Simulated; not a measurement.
## Stress against strain in TiO2

```xyz
6
Lattice="-1.8925 1.8925 4.7570 1.8925 -1.8925 4.7570 1.8925 1.8925 -4.7570" Properties=species:S:1:pos:R:3 pbc="T T T"
Ti    0.0000    0.0000    0.0000
Ti    0.0000    1.8925    2.3785
O     0.0000    0.0000    1.9656
O     0.0000    1.8925    4.3441
O     0.0000    1.8925    0.4129
O     0.0000    0.0000    7.5484
```

Atoms are numbered in the order listed.

The conventional cell has a = 3.785 Å, b = 3.785 Å, c = 9.514 Å, α = 90.00°, β = 90.00°, γ = 90.00°. Ti (atom 1) is surrounded by 6 O at 1.94 to 1.97 Å. Around O (atom 3) lie 3 Ti at 1.94 to 1.97 Å.

The cell comes from COD entry 9009086, which wasn't checked; take it as a given geometry.

These are results of DFT, PBE, all-electron LAPW, scalar-relativistic, not measurements.

Numerical set-up: a Γ-centred 13×13×13 k mesh, Fermi–Dirac smearing of 0.08 eV, basis error target 1 meV/atom, no spin polarisation.

The strain is applied along the Cartesian axes of the cell as listed (the other components stay zero). Fractional coordinates are held (clamped ions).

σ is the change of stress from the unstrained cell, whose pressure is 5.95 GPa (positive in compression); in σ tension is positive, so slopes are stress–strain coefficients at that pressure.

Only quantities that a quadratic follows smoothly over the whole series are listed; rougher ones are left out.

```tsv
εxx = εyy	σzz (GPa)	σxx (GPa)
-0.0300	-10.26	-18.32
-0.0100	-3.19	-5.41
0.0000	0.00	0.00
0.0100	2.99	4.80
0.0200	5.78	9.05
0.0300	8.39	12.79
```

Question: Fit the series and read off the stiffness at zero strain.

Answer: Least-squares fits y = p0 + p1 x + p2 x² to the rows give σzz (GPa): p1 = 311, p2 = -1000; σxx (GPa): p1 = 517, p2 = -3100. So C13 + C23 = 311 GPa and C11 + C12 = 517 GPa, for these axes.

Question: One run, at εxx = εyy = -0.0200, is withheld. Predict its row.

Answer: The fits give -6.63, -11.58; the run gave -6.61, -11.50.

Run times: 7 timed runs behind this (inputs of 6 atoms) took 2.5 to 3.2 min of wall time each (median 2.9 min), on 2 threads of Arm Neoverse V1 or Arm Neoverse V2. Launch command: `dft run input.yaml --threads 2 --pin off --max-ram 6144MiB --backend cpu --events-out ev --progress --plain --runs-dir out`. The hosts were shared with other jobs. The program was a development build.
